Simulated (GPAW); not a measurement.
The system is SiC (Moissanite 3C).

```
Si C
1.0
     3.08157    0.00000    0.00000
     1.54079    2.66872    0.00000
     1.54079    0.88957    2.51609
Si C
1 1
Direct
  0.00000 0.00000 0.00000
  0.75000 0.75000 0.75000
```

Base run:

| Property | Result |
| --- | --- |
| Program | GPAW 26.7.0 |
| Functional | BLYP |
| Potentials or basis | PAW data sets generated in the run's folder for this functional |
| Cutoff | 800 eV |
| Basis | pw |
| k mesh | 10 × 10 × 10 |
| Occupations | fermi-dirac, width 0.05 eV |
| Spin | no spin polarisation |

Its results: band gap on the k mesh 1.70 eV, indirect (least direct gap 4.82 eV); pressure 8.7 GPa.

After a change of settings the same cell gave: band gap on the k mesh 1.24 eV, indirect (least direct gap 4.45 eV); pressure 1.0 GPa. Which change was it?
A. functional from BLYP to PBE
B. functional from BLYP to PW91; band points from 60 to 80
C. functional from BLYP to PBEint; band points from 60 to 80
D. functional from BLYP to PBEsol; occupations from fermi-dirac, width 0.05 eV to gaussian, width 0.1 eV

D.

Not every run made on this cell is shown here.

Wall-clock times with 2 atoms in the input: PBE band structure, 14 s; PBEsol single point, 15 s; PBEint band structure, 22 s; PW91 band structure, 29 s; BLYP band structure, 39 s. They ran on one thread of various Arm Neoverse and Intel Xeon processors. The times give a sense of scale, and aren't a controlled comparison. The hosts were shared, so the times are rough.
